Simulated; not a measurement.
## CuAu: the effect of functional

Crystal: CuAu.

```
CELL_PARAMETERS angstrom
1.42355 0.82189 4.19865
-1.42355 0.82189 4.19865
0.00000 -1.64378 4.19865
ATOMIC_POSITIONS crystal
Au 0.00000 0.00000 0.00000
Cu 0.50000 0.50000 0.50000
```

The cell comes from a database or a generator and needn't be the stable form of this composition.

The cell isn't the ideal one: volume scaled by 0.96.

Alike in all runs:

| Property | Result |
| --- | --- |
| Program | unnamed code |
| Task | single point |
| Potentials or basis | all-electron LAPW, scalar-relativistic |
| Cutoff | 282 eV (chosen from the basis error) |
| Basis error allowed | 0.001 eV/atom |
| k mesh | 11 × 11 × 11 |
| Occupations | fermi-dirac, width 0.05 eV |
| Spin | no spin polarisation |

| functional | pressure (GPa) |
| --- | --- |
| LDA | ? |
| PBEsol | -2.6 |
| r2SCAN | 1.0 |

Q: What does the run with functional LDA give?

A: Pressure -7.6 GPa.

Runs at the PBE level aren't shown here.

Wall-clock times with 2 atoms in the input: PBEsol single point, 64 s; r2SCAN single point, 65 s; LDA single point, 80 s. They ran on one thread of Intel Xeon at 2.7 GHz. The times give a sense of scale, and aren't a controlled comparison. The hosts were shared with other jobs. The program was a development build.
